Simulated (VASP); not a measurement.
Here is a VASP 6.6.1 calculation.

The input INCAR:

```
PREC = Accurate ; ENCUT = 600
EDIFF = 1E-8 ; ISMEAR = -1
SIGMA = 0.1 ; LREAL = F
LASPH = T ; NELM = 100
ALGO = Normal ; ISIF = 2
LWAVE = F ; LCHARG = F
LNONCOLLINEAR = T ; MAGMOM = 0 0 0 0 0 0 0 0 2 0 0 -2
LORBIT = 11 ; LSORBIT = T
GGA_COMPAT = F ; LORBMOM = T
LMAXMIX = 4 ; LDAU = T
LDAUTYPE = 2 ; LDAUL = 2 2
LDAUU = 6 5 ; LDAUJ = 0.5 0.5
LDAUPRINT = 1 ; GGA = PS
LUSE_VDW = T ; IVDW_NL = 2
BPARAM = 20.0 ; CPARAM = 0.0093
LEFG = T
```

KPOINTS

```
Automatic mesh
0
Gamma
  7 7 7
```

File POSCAR:

```
VPt
3.81
    0.707106781181      0.707106781181      0.000000000000
   -0.707106781181      0.707106781181      0.000000000000
    0.000000000000      0.000000000000      1.018372703412
Pt V
2 2
Direct
    0.0000000000      0.0000000000      0.0000000000
    0.5000000000      0.5000000000      0.0000000000
    0.5000000000      0.0000000000      0.5000000000
    0.0000000000      0.5000000000      0.5000000000
```

Potentials or basis: VASP PAW PBE potentials, release 64 (Pt_sv_GW, V_sv_GW).

Command:

```bash
$ cat potpaw_PBE.64/Pt_sv_GW/POTCAR potpaw_PBE.64/V_sv_GW/POTCAR > POTCAR
$ mpirun -np 1 vasp_ncl > vasp.out
```

Problem. What does it give for the pressure?

Solution. 3.1 GPa.

Problem. Estimate the net moment.

Solution. 0.00 μB per cell.

Electric field gradients, principal values (V/Å²):
| atom | Vxx | Vyy | Vzz |
| --- | --- | --- | --- |
| 1 Pt | -14.914 | -14.914 | 29.829 |
| 2 Pt | -14.914 | -14.914 | 29.829 |
| 3 V | -11.159 | -11.159 | 22.318 |
| 4 V | -11.159 | -11.159 | 22.318 |

Caveat: the PAW data sets were made with another functional, which shifts forces and pressure a little; the U is typed as a test and isn't derived for this compound. The state reached can hang on the start; a lower one may exist.

Timing: the VASP run behind this (4 atoms in its input) took 23 min of wall time on one MPI rank of Intel Xeon Platinum 8375C (Ice Lake). The host was shared with other jobs, which can slow a run.
